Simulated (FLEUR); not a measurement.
NbB2: equation of state with PW91

The system is NbB2.

```
Nb B
1.0
     3.08600    0.00000    0.00000
    -1.54300    2.67255    0.00000
     0.00000    0.00000    3.30600
Nb B
1 2
Cartesian
  0.0000 0.0000 0.0000
  1.5430 0.8909 1.6530
  0.0000 1.7817 1.6530
```

```
Program             : FLEUR MaX-R8.1 (later development tree)
Task                : equation of state
Functional          : PW91
Potentials or basis : all-electron
Basis               : FLAPW
Kmax                : 4.5 1/bohr
k mesh              : 10 × 10 × 8
Occupations         : fermi-dirac, width 0.05 eV
Spin                : no spin polarisation
```

```json
{
  "Equilibrium volume": "9.28 Å³/atom",
  "Bulk modulus at fixed shape and positions": "295 GPa",
  "Pressure derivative of the bulk modulus": "4.4 (rough: it moves with the points fitted)"
}
```

Energy against volume, from the lowest point:
```tsv
volume (Å³/atom)	energy (meV/atom)
8.543	60.42
8.725	31.90
9.089	1.15
9.452	0.00
9.634	8.59
```

Caveat: small basis for a fit; the cell was scaled at fixed shape and fractional positions, which overstates the stiffness of a crystal with free parameters, most of all of layers and chains.
